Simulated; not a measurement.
Runs of the program on Fe2As. It takes space group P4/nmm (No. 129, tetragonal). The conventional cell has a = 3.627 Å, b = 3.627 Å, c = 5.973 Å, α = 90.00°, β = 90.00°, γ = 90.00°. Around As (site symmetry 4mm) lie 9 Fe at 2.41 to 2.59 Å. Fe (site symmetry 4mm) has 5 As at 2.42 to 2.59 Å and 4 Fe at 2.68 Å as nearest neighbours. Fe (site symmetry -4m2) is surrounded by 4 As at 2.41 Å and 8 Fe at 2.56 to 2.68 Å.

```csv
spin,k mesh,gap on the mesh (eV),pressure (GPa),moment (μB),largest force (eV/Å)
"collinear, ferromagnetic start",7 × 7 × 5,none,-3.8,6.64,0.26
"collinear, random start",7 × 7 × 5,none,-3.8,6.64,0.26
"non-collinear, random start",5 × 5 × 4,none,-3.9,6.58,(a)
off,7 × 7 × 5,none,-12.1,-,0.20
```

Alike in all rows: task single point; level PBE; potentials or basis built-in PAW; cell as given; cutoff (eV) 420; smearing fermi-dirac 0.05 eV.

Q: Fill in the values left out.

A: (a) 0.31.

Caveats: the starting moments weren't kept (some runs).

A k mesh can miss the band edges, and the runs leave out spin-orbit coupling on As.

A gap of «none» marks a metal or a gap under the smearing width.

Time and hardware: 4 timed runs behind this (PBE single point; inputs of 6 atoms) took 3.9 s to 3.3 min of wall time each, on 2 threads of Arm Neoverse V2. Launch command: `dft run input.yaml --threads 2 --pin off --max-ram 5632MiB --backend cpu --events-out ev --progress --plain --runs-dir out`. The hosts were shared with other jobs. The program was a development build.
